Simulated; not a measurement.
# TaSe2, one cell by several methods

```
CELL_PARAMETERS angstrom
3.43000 0.00000 0.00000
-1.71500 2.97047 0.00000
0.00000 0.00000 12.71000
ATOMIC_POSITIONS crystal
Ta 0.00000 0.00000 0.25000
Ta 0.00000 0.00000 0.75000
Se 0.33333 0.66667 0.11800
Se 0.66667 0.33333 0.61800
Se 0.33333 0.66667 0.38200
Se 0.66667 0.33333 0.88200
```

Atom numbers follow the list: Ta1, Ta2, Se3, Se4, Se5, Se6.

The cell is COD entry 2310532, as deposited and not checked against the literature; nothing was relaxed.

Spin–orbit coupling is left out, though it moves levels of the heavy atoms by tenths of an eV or more.

All numbers are computed: DFT, PBE, PAW with the program's default frozen-core files, scalar-relativistic; DFT, PBE, all-electron PAW with datasets made for the crystal, scalar-relativistic; DFT, PBE, all-electron LAPW, scalar-relativistic.

For PAW: a Γ-centred 7×7×2 k mesh, Fermi–Dirac smearing of 0.02 eV, cutoff 420 eV, no spin polarisation; the mesh is coarse along some axis. The crystal-made all-electron datasets (AE datasets) take a cutoff of 400 eV at this cell. LAPW targets a basis error of 1 meV/atom. The runs share mesh, smearing and spin set-up. Plane-wave (PAW) pressures include the program's estimate of the Pulay term.

Stress and pressure are positive in compression.

Spin–orbit coupling is left out, which moves gradients at and beside heavy atoms by some per cent and at worst by a factor of two.

In a metal, gradients converge slowly with the k mesh: the values move by tens of per cent from one mesh to another, at times in sign, so only the comparison on one mesh counts.

Levels count from the Fermi level.

| quantity | PAW | AE datasets | LAPW |
| --- | --- | --- | --- |
| pressure (GPa) | 3.08 | 3.14 | 3.14 |
| stress xx (GPa) | 3.06 | 3.12 | 3.12 |
| stress zz (GPa) | 3.12 | 3.18 | 3.18 |
| force on Se3, z (eV/Å) | -0.070 | -0.077 | -0.076 |
| highest filled level at K (eV) | -1.888 | -1.889 | -1.889 |
| lowest empty level at K (eV) | 0.686 | 0.686 | 0.686 |
| highest filled level at Γ (eV) | -0.089 | -0.090 | -0.090 |
| lowest empty level at Γ (eV) | 0.249 | 0.248 | 0.248 |
| highest filled level at L (eV) | -0.294 | -0.294 | -0.294 |
| lowest empty level at L (eV) | 3.243 | 3.245 | 3.245 |
| field gradient Vzz at Ta1 (10²¹ V/m²) | -17.79 | ? | – |
| field gradient Vzz at Se3 (10²¹ V/m²) | ? | ? | – |

What belongs in the row "field gradient Vzz at Se3 (10²¹ V/m²)", column "AE datasets"?

-5.39.

Fill in "PAW" for the row "field gradient Vzz at Se3 (10²¹ V/m²)".

-5.33.

What belongs in the row "field gradient Vzz at Ta1 (10²¹ V/m²)", column "AE datasets"?

-17.10.

Time and hardware: 3 timed runs behind this (inputs of 6 atoms) needed 40 to 71 s of wall time each, on 2 threads (processor not recorded). The program was a development build.
